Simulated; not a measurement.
GdSe: the effect of starting spin order

GdSe:

```
CELL_PARAMETERS angstrom
0.00000 2.88550 2.88550
2.88550 0.00000 2.88550
2.88550 2.88550 0.00000
ATOMIC_POSITIONS crystal
Gd 0.00000 0.00000 0.00000
Se 0.50000 0.50000 0.50000
```

Alike in all runs:

```yaml
Program: an electronic-structure code
Task: single point
Functional: PBEsol
Potentials_or_basis: built-in PAW
Cutoff: "420 eV (not typed: the program's choice for these potentials)"
k_mesh: 8 × 8 × 8
Occupations: fermi-dirac, width 0.05 eV
```

Q: One run gave: energy over the lowest run 3562.7 meV/atom; final net moment 0.00 μB; final largest site moment 0.00 μB. Which starting spin order did it use?
A. fm
B. ferromagnetic start, larger moments
C. random
D. spin off

A: D.

| starting spin order | spin | starting moments | energy over the lowest run (meV/atom) | final net moment (μB) | final largest site moment (μB) |
| --- | --- | --- | --- | --- | --- |
| spin off | no spin polarisation | - | 3562.7 | 0.00 | 0.00 |
| fm | collinear spin, ferromagnetic start | [7.0, 0.0] μB | 0.0 | 6.75 | 6.75 |
| random | collinear spin, random start | [8.37, 0.0] μB | 0.0 | 6.75 | 6.75 |
| ferromagnetic start, larger moments | collinear spin, ferromagnetic start | [8.5, 0.0] μB | 0.0 | 6.75 | 6.75 |

Caveats: a cell with one magnetic atom can't hold antiferromagnetic order, which such compounds often take (some runs).

Time and hardware: 4 timed runs behind this (PBEsol single point; inputs of 2 atoms) needed 1.6 to 4 s of wall time each, on 2 threads of Arm Neoverse V2. Launch command: `dft run input.yaml --threads 2 --pin off --max-ram 5632MiB --backend cpu --events-out ev --progress --plain --runs-dir out`. The hosts were shared, and the program was a development build.
